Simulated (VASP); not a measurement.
The system is NaHF2.

```
CELL_PARAMETERS angstrom
1.69729 0.97993 4.57083
-1.69729 0.97993 4.57083
0.00000 -1.95986 4.57083
ATOMIC_POSITIONS crystal
Na 0.00000 0.00000 0.00000
H 0.50000 0.50000 0.50000
F 0.58292 0.58292 0.58292
F 0.41708 0.41708 0.41708
```

The cell comes from a database or a generator and needn't be the stable form of this composition.

| Quantity | Value |
| --- | --- |
| Program | VASP 6.6.1 |
| Task | relaxation of cell and atoms |
| Functional | PBE |
| Potentials or basis | VASP PAW PBE potentials, release 64 (Na_pv, H, F) |
| Cutoff | 600 eV |
| k mesh | 6 × 6 × 6 |
| Occupations | gaussian, width 0.1 eV |
| Spin | no spin polarisation |

At the start: pressure 3.3 GPa; volume 11.40 Å³/atom.

Question: How do energy, volume and symmetry change on relaxing?

Answer: Over 5 steps the energy falls by 8.4 meV/atom and the volume is 12.30 Å³/atom (+7.8 %); space group R-3m (No. 166, to 0.05 Å).

The path:
| step | energy change (eV) | largest force (eV/Å) | pressure (GPa) | volume (Å³) |
| --- | --- | --- | --- | --- |
| 1 | 0.0000 | 0.0892 | 3.32 | 45.61 |
| 2 | -0.0186 | 0.3661 | 0.93 | 47.19 |
| 3 | -0.0188 | 0.4200 | 0.62 | 47.40 |
| 4 | -0.0320 | 0.1131 | 0.22 | 48.61 |
| 5 | -0.0337 | 0.0319 | 0.11 | 49.19 |

Final structure:
```xyz
4
Lattice="1.7429 1.0063 4.6746 -1.7429 1.0063 4.6746 0.0000 -2.0125 4.6746" Properties=species:S:1:pos:R:3 pbc="T T T"
Na    0.0000    0.0000    0.0000
H     0.0000    0.0000    7.0119
F     0.0000    0.0000    8.1603
F     0.0000    0.0000    5.8634
```

Time and hardware: the PBE cell relaxation behind this (4 atoms in its input) took 57 s on one MPI rank of Intel Xeon 6975P-C (Granite Rapids). The command was `mpirun -np 1 vasp_std > vasp.out`. The host was shared, so the time is rough.
